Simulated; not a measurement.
What does the program print for the nuclei with this input?

The cell is a computed structure from the Materials Project (it need not be an observed phase).

```yaml
crystal:
  lattice:
    - [3.7297716873, -3.260128098, 0.0]
    - [3.7297716873, 3.260128098, 0.0]
    - [0.0, 0.0, 8.91300468]
  atoms:
    - { symbol: Al, position: [0.31901488, 0.31901488, 0.0] }
    - { symbol: Al, position: [0.68098512, 0.68098512, 0.5] }
    - { symbol: Al, position: [0.68098512, 0.68098512, 0.0] }
    - { symbol: Al, position: [0.31901488, 0.31901488, 0.5] }
    - { symbol: Al, position: [0.8571994, 0.1428006, 0.09841014] }
    - { symbol: Al, position: [0.1428006, 0.8571994, 0.59841014] }
    - { symbol: Al, position: [0.8571994, 0.1428006, 0.40158986] }
    - { symbol: Al, position: [0.1428006, 0.8571994, 0.90158986] }
    - { symbol: Al, position: [0.02104558, 0.617227, 0.25] }
    - { symbol: Al, position: [0.97895442, 0.382773, 0.75] }
    - { symbol: Al, position: [0.382773, 0.97895442, 0.25] }
    - { symbol: Al, position: [0.617227, 0.02104558, 0.75] }
    - { symbol: Ru, position: [0.53502658, 0.46497342, 0.25] }
    - { symbol: Ru, position: [0.46497342, 0.53502658, 0.75] }
kpoints:
  mp_grid: { grid: [6, 6, 4] }
scf:
  occupations: { method: fermi_dirac, width: 0.05 }
hamiltonian:
  xc: pbe
  pseudopotentials: { kind: paw }
output:
  forces: true
  stress: true
  populations: true
  efg:
    quadrupole_moments_barn: { Al: 0.1466, Ru: 0.079 }
    contact_densities: true
  write_density: true
  write_potential: true
  elf: true
  volumetric_format: npy
```

```sh
dft run input.yaml --threads 1 --pin off --max-ram 2560MiB --backend cpu --events-out ev --progress --plain --runs-dir out
```

Of the output, the block on the nuclei alone is shown; the set-up, the SCF iterations, energies, forces and stress are cut. One atom of each set with nearly equal values is shown.

```
--- PAW observables at the nuclei: V_zz in 10²¹ V/m², potentials from the cell's mean, atoms counted from 1 ---
  atom   1  Al V_zz =    +2.439388   η = 0.5434   by run symmetry: allowed   C_q = +8.6471 MHz
            electrostatic potential = -1232.247005 V   contact ρ = 10084.346059 e/Å³
  atom   5  Al V_zz =    -2.712508   η = 0.5218   by run symmetry: allowed   C_q = -9.6152 MHz
            electrostatic potential = -1232.146467 V   contact ρ = 10085.545998 e/Å³
  atom   9  Al V_zz =    -3.848579   η = 0.3477   by run symmetry: allowed   C_q = -13.6423 MHz
            electrostatic potential = -1231.814515 V   contact ρ = 10085.791659 e/Å³
  atom  13  Ru V_zz =    +2.645372   η = 0.1737   by run symmetry: allowed   C_q = +5.0532 MHz
            electrostatic potential = -6792.443367 V   contact ρ = 719479.140599 e/Å³
```

The run finds no gap above 0.1 eV (a metal, or nearly one), so the gradients can move by 10 % or more with the k-mesh. Without spin–orbit coupling (the program notes it for Ru) the gradients can shift by some per cent, and by up to a factor of two, as the program warns. With these PAW files V_zz is typically within 2 to 3 % of all-electron values, but misses above 10 % occur on Ru.

A run of the calculation behind this (14 atoms in its input) took 16 s of wall time on one thread of Intel Xeon 6975P-C (Granite Rapids), with a peak memory of 0.67 GiB. The host was shared, so the time is rough. The program was a development build.
